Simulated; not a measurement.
**SrPb3 under changes of volume**

One of the cells (30.962 Å³/atom); the others are scaled copies at fixed shape and fractional positions:

```
Pb Sr
1.0
     4.96500    0.00000    0.00000
     0.00000    4.96500    0.00000
     0.00000    0.00000    5.02400
Pb Sr
3 1
Direct
  0.50000 0.00000 0.50000
  0.00000 0.50000 0.50000
  0.50000 0.50000 0.00000
  0.00000 0.00000 0.00000
```

| Quantity | Value |
| --- | --- |
| Program | unnamed code |
| Functional | PBE |
| Potentials or basis | built-in PAW |
| Cutoff | 420 eV (not typed: the program's choice for these potentials) |
| k mesh | 6 × 6 × 6 |
| Occupations | fermi-dirac, width 0.05 eV |
| Spin | no spin polarisation |

```tsv
volume (Å³/atom)	energy over the lowest point (meV/atom)	pressure (GPa)
29.104	?	?
29.723	23.19	3.4
30.343	12.22	2.4
30.962	4.95	1.5
31.581	1.00	0.7
32.200	0.00	-0.1
32.820	1.64	-0.7
```

What does the run at 29.104 Å³/atom give?

Energy over the lowest point 38.31 meV/atom; pressure 4.5 GPa.

Worked out: A Birch-Murnaghan fit of order 3 (a polynomial in V^(-2/3)) to the other rows has its minimum at 32.11 Å³/atom with B0 = V·E''(V) = 36 GPa and B' = 4.8 at fixed shape and positions, which overstates the stiffness. It gives 38.29 meV/atom at 29.104 Å³/atom, against the run's 38.31, and -dE/dV = 4.5 GPa, against 4.5.

Energies are extrapolated to zero smearing.

Timing: 7 timed runs behind this (PBE single point; inputs of 4 atoms) took 4.4 to 6.5 s of wall time each (median 4.6 s), on 2 threads of Arm Neoverse V1. Launch command: `dft run input.yaml --threads 2 --pin off --max-ram 5120MiB --backend cpu --events-out ev --progress --plain --runs-dir out`. The hosts were shared with other jobs. The program was a development build.
